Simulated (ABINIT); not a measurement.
NbPd2:

```
CELL_PARAMETERS angstrom
-1.41761 1.97229 4.22047
1.41761 -1.97229 4.22047
1.41761 1.97229 -4.22047
ATOMIC_POSITIONS crystal
Pd 0.33342 0.33342 0.00000
Pd 0.66658 0.66658 0.00000
Nb 0.00000 0.00000 0.00000
```

The cell comes from a database or a generator and needn't be the stable form of this composition.

```yaml
Program: ABINIT 10.8.3 (patched build)
Task: relaxation of cell and atoms
Functional: PBEsol
Potentials_or_basis: JTH PAW PBE v2.0
Cutoff: 599 eV
k_mesh: 7 × 7 × 7
Occupations: fermi-dirac, width 0.05 eV
Spin: no spin polarisation
```

At the start: pressure -6.4 GPa; volume 15.73 Å³/atom.

Question: Where does the relaxation end?

Answer: Over 6 steps the energy falls by 9.8 meV/atom and the volume is 15.26 Å³/atom (-3.0 %); space group Immm (No. 71, to 0.05 Å).

Step by step:
```csv
step,energy change (eV),largest force (eV/Å),pressure (GPa),volume (Å³)
1,0.0000,0.0353,-6.36,47.20
2,-0.0253,0.0115,-2.44,46.29
3,-0.0294,0.0036,0.10,45.74
4,-0.0294,0.0031,0.00,45.77
5,-0.0294,0.0028,-0.02,45.77
6,-0.0294,0.0025,-0.02,45.77
```

Final structure:
```
CELL_PARAMETERS angstrom
-1.40458 1.95231 4.17275
1.40458 -1.95231 4.17275
1.40458 1.95231 -4.17275
ATOMIC_POSITIONS crystal
Pd 0.33346 0.33346 0.00000
Pd 0.66654 0.66654 0.00000
Nb 0.00000 0.00000 0.00000
```

Caveat: the k mesh is coarse (spacing up to 0.39 Å⁻¹), so the values aren't converged; the PAW data sets were made with another functional, which shifts forces and pressure a little.

Timing: the PBEsol cell relaxation behind this (3 atoms in its input) took 7.8 min of wall time on 4 MPI ranks of Arm Neoverse V2. The command was `mpirun --bind-to none -np 4 abinit run.abi > log 2>&1`. The host was shared with other jobs, which can slow a run.
